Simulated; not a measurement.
# InPt3 (Yixunite) (Pm-3m): reference runs, part 2 of 2

**8. Single point, PBEsol, 16.17 Å³/atom (volume scaled by 1.02)**

Contents of input.yaml:

```yaml
crystal:
  lattice:
    - [4.0144113657, 0.0, 0.0]
    - [0.0, 4.0144113657, 0.0]
    - [0.0, 0.0, 4.0144113657]
  atoms:
    - { symbol: Pt, position: [0.5, 0.0, 0.5] }
    - { symbol: Pt, position: [0.0, 0.5, 0.5] }
    - { symbol: Pt, position: [0.5, 0.5, 0.0] }
    - { symbol: In, position: [0.0, 0.0, 0.0] }
hamiltonian:
  xc: pbesol
  pseudopotentials: { kind: paw }
kpoints:
  mp_grid: { grid: [7, 7, 7] }
scf:
  occupations: { method: fermi_dirac, width: 0.05 }
output:
  forces: true
  stress: true
  eigenvalues: true
  write_density: true
  write_potential: true
  elf: true
  volumetric_format: npy
```

Potentials or basis: built-in PAW.

Started as:

```console
$ dft run input.yaml --threads 2 --pin off --max-ram 5632MiB --backend cpu --events-out ev --progress --plain --runs-dir out
```

What it wrote:

```text
Warning: RAYON_NUM_THREADS=2 ignored (pool sized by the plan → 2); use --threads N
Engine: dft, aarch64-unknown-linux-gnu
Pseudopotentials: kind: paw
Pseudopotential: Pt, paw, valence charge 18, recommended cutoff 420 eV (normal), Pt.paw
Pseudopotential: In, paw, valence charge 13, recommended cutoff 420 eV (normal), In.paw
Functional definition: PBEsol
  exchange = pbesol_x
  correlation = pbesol_c
Crystal: 4 atoms, lattice volume = 64.694 Å³
Basis set: ecut = 420 eV, 1237 PW (Γ), exchange–correlation on 54×54×54 points (8 copies of the dense FFT grid, shifted against one another)
Bands: 41, of which v1, the nominal top of the filled ones, is band 34 counted from 1 (33 counted from 0)
Symmetry: 48 space group operations
Space group: Pm-3m (ITA 221), of the structure as read, at distance tolerance 4.0e-5 Å
k-points: 20 of 343
Non-local potential: Pt, projectors of the file, l = 0: 3, l = 1: 2, l = 2: 2, l = 3: 1
Non-local potential: In, projectors of the file, l = 0: 2, l = 1: 2, l = 2: 2, l = 3: 2
PAW form: soft (Blöchl's): semilocal exchange-correlation on the pseudo side does not see the compensation charge
PAW frozen core: Pt, regenerated for the run's functional, and the local potential with it (the file was generated under x = pbe(κ = 0.804, μ = 0.2195149727645171), c = pbe(β = 0.06672455060314922))
PAW frozen core: In, regenerated for the run's functional, and the local potential with it (the file was generated under x = pbe(κ = 0.804, μ = 0.2195149727645171), c = pbe(β = 0.06672455060314922))
PAW one-centre angular grid: Pt, 590 points (default); XC on 64 Gauss nodes
PAW one-centre angular grid: In, 590 points (default); XC on 64 Gauss nodes
Initial density: superposition of atomic densities (neutral atoms: chi_scale 0, normalization atom), corrected by the library's trained network
Initial wavefunctions: pseudopotential atomic-orbital guess
Functional: x = pbesol(κ = 0.804, μ = 0.12345679012345678), c = pbesol(β = 0.046)
SCF iter   1: F=—  HF=-42678.374961 eV  |F-HF|=—  |Δ(HF+E_count)|=         —  Δρ=1.05e-2  dr2=7.70e-2  ethr=1.77e-3  ⟨swp⟩=6.2  Hψ=2976  notcnv=0  defer=2
preconditioner: auto → Kerker (q_TF=auto, 2.744 Å⁻¹)  [metal: Δε(μ)=0.058 eV  Ē_g=11.493 eV  σ=0.050 eV  W_gap=0.28  n_scr=26 (ndim 8)  ℏωp=30.3 eV  f_vac=0.000  D(μ)=3.38/eV (n_scr^D=26)]
SCF iter   2: F=—  HF=-42678.362539 eV  |F-HF|=—  |Δ(HF+E_count)|=   1.24e-2  Δρ=5.02e-3  dr2=1.99e-2  ethr=1.15e-4  ⟨swp⟩=2.0  Hψ=1028  notcnv=0  defer=21
SCF iter   3: F=—  HF=-42678.358044 eV  |F-HF|=—  |Δ(HF+E_count)|=   4.49e-3  Δρ=8.95e-4  dr2=6.08e-4  ethr=2.97e-5  ⟨swp⟩=2.0  Hψ=1030  notcnv=0  defer=21
SCF iter   4: F=—  HF=-42678.357902 eV  |F-HF|=—  |Δ(HF+E_count)|=   1.42e-4  Δρ=1.74e-4  dr2=4.24e-5  ethr=9.07e-7  ⟨swp⟩=2.4  Hψ=1148  notcnv=0  defer=21
SCF iter   5: F=—  HF=-42678.357905 eV  |F-HF|=—  |Δ(HF+E_count)|=   2.95e-6  Δρ=5.85e-5  dr2=1.92e-6  ethr=6.33e-8  ⟨swp⟩=2.0  Hψ=1108  notcnv=0  defer=21
SCF iter   6: F=—  HF=-42678.357905 eV  |F-HF|=—  |Δ(HF+E_count)|=   6.90e-7  Δρ=1.65e-5  dr2=2.23e-7  ethr=2.86e-9  ⟨swp⟩=2.0  Hψ=1091  notcnv=0  defer=21
SCF iter   7: F=-42678.357904 eV  HF=-42678.357904 eV  |F-HF|=3.83e-9  |Δ(HF+E_count)|=   6.44e-8  Δρ=4.38e-6  dr2=1.14e-8  ethr=1.49e-10  ⟨swp⟩=11.7  Hψ=5080  notcnv=0
SCF 1 converged in 7 iterations: F = -42678.357904 eV  dr2 = 1.14e-8
SCF converged after 7 iterations
Free energy (F): -42678.357904 eV
Harris-Foulkes:  -42678.357904 eV  (|F-HF|=3.83e-9)
Internal energy: -42678.330083 eV  (E = F + TS)
E sigma→0 (E₀):  -42678.343994 eV
Entropy (-TS):   -0.027822 eV (-6.955 meV/atom)
Fermi energy:    20.246411 eV
--- Per-component energies (eV) ---
  E_band       = -427.952804
  E_kinetic    = 2160.351701
  E_local      = -5588.263035  (includes V_loc(G=0)·N_el)
  E_nonlocal   = 978.767831
  E_hartree    = 2104.568839
  E_xc         = -995.256121
  E_vxc        = -1008.304733  (∫ρ·V_xc dr)
  E_paw        = -32035.598183  (= ΣΔE_a)
  E_vpaw       = -1179.639976  (= ΣTr[D̂ρ^β])
  E_aug_tail   = 0.000639  (compensation charges beyond the density's cutoff)
  E_ewald      = -9303.998598
  E_core_change = 1.096846  (= ΣΔE_core)
  E_smearing   = -0.027822  (= −TS)
  E_closure    = -0.000000  (closes the sum)
  Σ components = -42678.357904   (vs F -42678.357904, Δ=0.00e0)
--- Forces (eV/Å), atoms counted from 1 ---
  atom   1  Pt    -0.00000000    -0.00000000     0.00000000
  atom   2  Pt     0.00000000    -0.00000000     0.00000000
  atom   3  Pt     0.00000000    -0.00000000     0.00000000
  atom   4  In     0.00000000     0.00000000     0.00000000
  max |Σ_I F_I| component: 7.36e-29 eV/Å
--- Stress (GPa, compression-positive) ---
       -3.489954       0.000000       0.000000
        0.000000      -3.489954      -0.000000
        0.000000       0.000000      -3.489954
  P = ⅓ Tr σ = -3.4900 GPa (-34.900 kbar)
--- Band table (eV; the first three rows and the last of 20) ---
  k-point 0: bands = ["-77.9045", "-77.8809", "-77.8809", "-32.2170", "-32.2170", "-32.2170", "-32.0592", "-32.0592", "-32.0592", "-31.9692", "-31.9692", "-31.9692", "6.0089", "6.0089", "6.0679", "6.0679", "6.0679", "9.8061", "13.7161", "15.1735", "15.1735", "15.1735", "15.3581", "15.3581", "18.2622", "18.2622", "18.2622", "19.4380", "19.4380", "20.2640", "20.5666", "20.5666", "20.5666", "20.7271", "20.7271", "20.7271", "25.7739", "27.1486", "27.1486", "29.3734", "29.3734"]
  k-point 1: bands = ["-77.9035", "-77.8819", "-77.8809", "-32.2102", "-32.2102", "-32.2054", "-32.0611", "-32.0611", "-32.0596", "-31.9821", "-31.9743", "-31.9743", "6.0214", "6.0349", "6.0709", "6.0792", "6.0792", "10.0479", "13.8633", "15.2097", "15.2143", "15.2616", "15.2616", "15.5369", "17.9321", "17.9321", "18.1766", "19.0722", "19.4211", "19.7463", "19.7468", "19.7468", "20.0537", "20.7277", "21.9059", "21.9059", "25.6700", "27.0676", "27.9024", "29.4215", "29.4215"]
  k-point 2: bands = ["-77.9007", "-77.8847", "-77.8809", "-32.1929", "-32.1929", "-32.1725", "-32.0673", "-32.0673", "-32.0606", "-32.0179", "-31.9858", "-31.9858", "6.0493", "6.0778", "6.0936", "6.1048", "6.1048", "10.7550", "14.1009", "14.7839", "15.2982", "15.4845", "15.4845", "16.0399", "17.4000", "17.4000", "17.9796", "18.0006", "18.8437", "18.9531", "18.9531", "19.2198", "19.6245", "20.7291", "23.5144", "23.5144", "24.8121", "26.8727", "28.6350", "28.6350", "29.3252"]
  k-point 19: bands = ["-77.8895", "-77.8883", "-77.8883", "-32.2916", "-32.1801", "-32.1790", "-32.1790", "-31.9956", "-31.9956", "-31.9773", "-31.9769", "-31.9769", "6.0202", "6.0202", "6.0211", "6.2017", "6.2017", "12.6037", "14.3789", "14.6597", "14.6597", "16.6907", "16.6907", "16.8802", "17.2019", "17.6211", "17.6211", "18.3971", "18.3971", "18.4794", "18.9973", "18.9973", "19.9253", "20.3205", "20.5708", "20.5708", "23.6128", "24.4801", "24.4801", "25.4092", "33.8960"]
```

v_z.tsv:

```text
# z_ang	v_es[eV]	v_tot[eV]
# format = dft-planar-average/11
# xc	pbesol
# density_cutoff_ev	1680
# datasets	Pt=:simpson_from_first_knot:soft:shift=-937721	In=:simpson_from_first_knot:soft:shift=-803670
# lattice	4.014411366	0.000000000	0.000000000
# lattice	0.000000000	4.014411366	0.000000000
# lattice	0.000000000	0.000000000	4.014411366
# sites	4
# site	78	2.007205683	0.000000000	2.007205683
# site	78	0.000000000	2.007205683	2.007205683
# site	78	2.007205683	2.007205683	0.000000000
# site	49	0.000000000	0.000000000	0.000000000
0.000000	3.754325e0	-1.135100e1
0.148682	4.317223e0	-1.060549e1
0.297364	5.986174e0	-8.408357e0
0.446046	8.624475e0	-4.977021e0
0.594728	1.187136e1	-8.363141e-1
0.743410	1.508118e1	3.153863e0
[... 19 lines left out ...]
3.717048	5.986174e0	-8.408357e0
3.865729	4.317223e0	-1.060549e1
```

Run time: 2.1 s. Hardware: 2 threads of Arm Neoverse V2, shared host; peak memory 0.36 GiB.

What came out:

```yaml
Free_energy: -42678.3579 eV
Pressure: -3.5 GPa
Band_gap_on_the_k_mesh: none (metal or under the smearing width)
```

Caveat: the PAW data sets come from PBE, with cores solved anew for the run's functional, which leaves a small shift of forces and pressure.

**9. Single point, PBEsol, 16.49 Å³/atom (volume scaled by 1.04)**

Changes to input.yaml since step 8:

```diff
@@ -2,5 +2,5 @@
   lattice:
-    - [4.0144113657, 0.0, 0.0]
-    - [0.0, 4.0144113657, 0.0]
-    - [0.0, 0.0, 4.0144113657]
+    - [4.0404797024, 0.0, 0.0]
+    - [0.0, 4.0404797024, 0.0]
+    - [0.0, 0.0, 4.0404797024]
   atoms:
```

Potentials or basis: built-in PAW.

Started as:

```console
$ dft run input.yaml --threads 2 --pin off --max-ram 5632MiB --backend cpu --events-out ev --progress --plain --runs-dir out
```

Wall time 2.2 s (2 threads of Arm Neoverse V2, shared host); peak memory 0.36 GiB.

Results (log left out):

```
Free energy            : -42678.3147 eV
Pressure               : -7.4 GPa
Band gap on the k mesh : none (metal or under the smearing width)
```

Caveat: the PAW data sets come from PBE, with cores solved anew for the run's functional, which leaves a small shift of forces and pressure.

**10. Single point, PBEsol, 16.81 Å³/atom (volume scaled by 1.06)**

Changes to input.yaml since step 9:

```diff
@@ -2,5 +2,5 @@
   lattice:
-    - [4.0404797024, 0.0, 0.0]
-    - [0.0, 4.0404797024, 0.0]
-    - [0.0, 0.0, 4.0404797024]
+    - [4.0662159358, 0.0, 0.0]
+    - [0.0, 4.0662159358, 0.0]
+    - [0.0, 0.0, 4.0662159358]
   atoms:
@@ -21,5 +21 @@
   eigenvalues: true
-  write_density: true
-  write_potential: true
-  elf: true
-  volumetric_format: npy
```

Started as:

```console
$ dft run input.yaml --threads 2 --pin off --max-ram 5632MiB --backend cpu --events-out ev --progress --plain --runs-dir out
```

It took 1.7 s on 2 threads of Arm Neoverse V2, shared host; peak memory 0.36 GiB.

The run converged. Its results:

* Free energy: -42678.2428 eV
* Pressure: -10.8 GPa
* Band gap on the k mesh: none (metal or under the smearing width)

Caveat: the PAW data sets come from PBE, with cores solved anew for the run's functional, which leaves a small shift of forces and pressure.

**11. Equation of state, PBEsol**

Potentials or basis: built-in PAW.

This step only gathers the single runs of the series.

What came out:

```
Equilibrium volume                      : 15.92 Å³/atom
Bulk modulus                            : 228 GPa
Pressure derivative of the bulk modulus : 5.3
```

Energy against volume, from the lowest point:
| volume (Å³/atom) | energy (meV/atom) |
| --- | --- |
| 14.905 | 52.56 |
| 15.222 | 23.64 |
| 15.539 | 6.57 |
| 15.856 | 0.00 |
| 16.174 | 2.67 |
| 16.491 | 13.47 |
| 16.808 | 31.45 |

Spin-orbit coupling is left out, which matters for the levels of Pt. Zero-point motion and thermal expansion aren't in these numbers.

**12. The runs side by side**

```csv
task,cell,gap on the mesh (eV),pressure (GPa)
single point,as given,none,0.9
single point,"atoms moved at random, drawn with an rms of 0.05 Å",none,1.4
equation of state,as given,-,-
```

Alike in all rows: level PBEsol; potentials or basis built-in PAW; no spin polarisation; k mesh 7 × 7 × 7; cutoff (eV) 420; smearing fermi-dirac 0.05 eV.

Caveats: the PAW data sets come from PBE, with cores solved anew for the run's functional, which leaves a small shift of forces and pressure (some runs).

Absolute energies hang on the potentials; compare differences alone.
